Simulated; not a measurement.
Charge transition levels of the F vacancy in SiF₄, term by term

The calculation used DFT PBE, scalar-relativistic, plane waves, PAW. (420 eV cutoff, 2×2×2 k-mesh, shifted by half a step, Gaussian smearing of 0.01 eV, collinear spin in charge 0 alone)

Host crystal, relaxed:

```
CELL_PARAMETERS angstrom
-2.89421 2.89421 2.89421
2.89421 -2.89421 2.89421
2.89421 2.89421 -2.89421
ATOMIC_POSITIONS crystal
Si 0.00000 0.00000 0.00000
F 0.00000 0.68540 0.00000
F 0.31460 0.31460 0.31460
F 0.00000 0.00000 0.68540
F 0.68540 0.00000 0.00000
```

The F vacancy was set at (0.000, 0.685, 0.000) of the host cell, in a supercell of 40 sites (776 Å³), relaxed at fixed cell in each charge q. In charge +1 some atom moved by up to 1.4 Å, so the relaxed defect can differ in kind from the start: near the site, 1 Si at 1.58 Å became none within 3 Å (charge +1). The host's Kohn–Sham gap is 7.82 eV and its static dielectric constant 2.0 (mean). For each charge: the supercell's free energy over the neutral one with q electrons exchanged at the valence band top, F(q) − F(0) + qE_v; the image-charge term; and the term that aligns the potential far from the defect with the host's.

| q | F(q) − F(0) + qE_v (eV) | image charge (eV) | alignment (eV) |
| --- | --- | --- | --- |
| +1 | -4.900 | 1.130 | -0.443 |
| 0 | 0.000 | 0.000 | 0.000 |

**Question.** Add the terms and find the levels between neighbouring charges, ε(q/q′) = [A(q′) − A(q)]/(q − q′), with and without the two corrections.

**Answer.** A(q): -4.212 eV for +1, 0.000 eV for 0.
```csv
level,corrected (eV over E_v),uncorrected (eV)
(+1/0),4.21,4.90
```

As a check, a point charge in a simple cubic cell of this volume has q²αe²/(2εL) = 1.110 q² eV (e² = 14.40 eV Å, α = 2.837, L = 9.19 Å); the shape of the real cell can change it somewhat. The term grows as q², so it pushes donor levels down and acceptor levels up. The program doubts the alignment for q = +1, so levels beside it are uncertain by about that term.

**Question.** Which of these charges is lowest with the Fermi level at the valence band top, at mid-gap and at the conduction band bottom?

**Answer.** The line A(q) + qE_F that lies lowest gives the charge: +1 at E_F = 0.00 eV, +1 at E_F = 3.91 eV, 0 at E_F = 7.82 eV. Charges beyond those computed could lie lower near the band edges.

**Question.** The neutral defect forms at 5.83 eV with atoms taken from and returned to the elements. What are the formation energies at those three Fermi levels, and what share of sites would hold the defect at 1200 K with E_F at mid-gap, if the host still stood at that temperature?

**Answer.** E_f = E_f(0) + A(q) + qE_F = 1.62, 5.53, 5.83 eV. In the dilute limit the share is exp(−E_f/k_BT) = exp(−5.526/0.1034) = 6.2×10⁻²⁴, leaving out degeneracy and vibrational entropy. This is the F-rich limit; a poorer supply of F lowers E_f, in a binary host by up to its heat of formation per F atom. The small cell and the narrow Kohn–Sham gap leave errors of tenths of an eV or more, which change the share by orders of magnitude.

Time and hardware: 5 of the runs behind this (inputs of 2 to 40 atoms) needed 1.4 s to 1.7 min of wall time each (median 7.3 s), on 1 to 4 threads of Intel Xeon Platinum 8488C (Sapphire Rapids), where recorded. Among them: PBE single point (40 atoms), 7.3 s on 4 threads; PBE relaxation (2 runs, 39 atoms), 74 s to 1.7 min each on 4 threads. Launch command of the longest: `dft run input.yaml --threads 4 --pin off --max-ram 6144MiB --backend cpu --events-out ev --progress --plain --runs-dir out`. The times give a sense of scale, and aren't a controlled comparison. Some machines were shared, so the times are rough. The program was a development build.
